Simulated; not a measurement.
## InOF: reading a single point

```
O F In
1.0
    -4.15345    0.00000    3.49882
     4.15345    0.00000    3.49882
     0.00000    5.06307    3.49882
O F In
4 4 4
Direct
  0.73820 0.98820 0.52360
  0.01180 0.26180 0.97640
  0.26180 0.01180 0.47640
  0.98820 0.73820 0.02360
  0.50000 0.50000 0.00000
  0.00000 0.50000 0.50000
  0.50000 0.50000 0.50000
  0.50000 0.00000 0.00000
  0.67420 0.32580 0.25000
  0.07580 0.92420 0.25000
  0.32580 0.67420 0.75000
  0.92420 0.07580 0.75000
```

The numbers come from plane-wave PAW DFT: PBE, no spin polarisation, 420 eV, 6×6×6 Γ-centred k points, fermi-dirac occupations (width 0.0419 eV). Nothing was relaxed.

Where is the largest force?

The largest is on In9 (and as large on other atoms): 0.18 eV/Å, components (-0.18, 0.00, 0.00). It makes 133° with the line to a nearest neighbour, F5 at 2.11 Å.

Is the cell too large or too small?

The pressure is 11.3 GPa (compression positive), so with the atoms held at these fractions the cell would first expand.

How is the charge shared?

Bader charges in e: In +1.98, O -1.21, F -0.77. In the mean In gives up most and O takes most.

Metal or insulator? Give the gap.

The gap is 1.74 eV, direct at the points sampled. A semilocal functional usually gives too small a gap.

Origin: a database entry at a rescaled volume. Caveats: atoms or cell far from equilibrium.

Cost: the run behind this (12 atoms in its input) took 1.9 min of wall time on one thread (processor not recorded). The program was a development build.
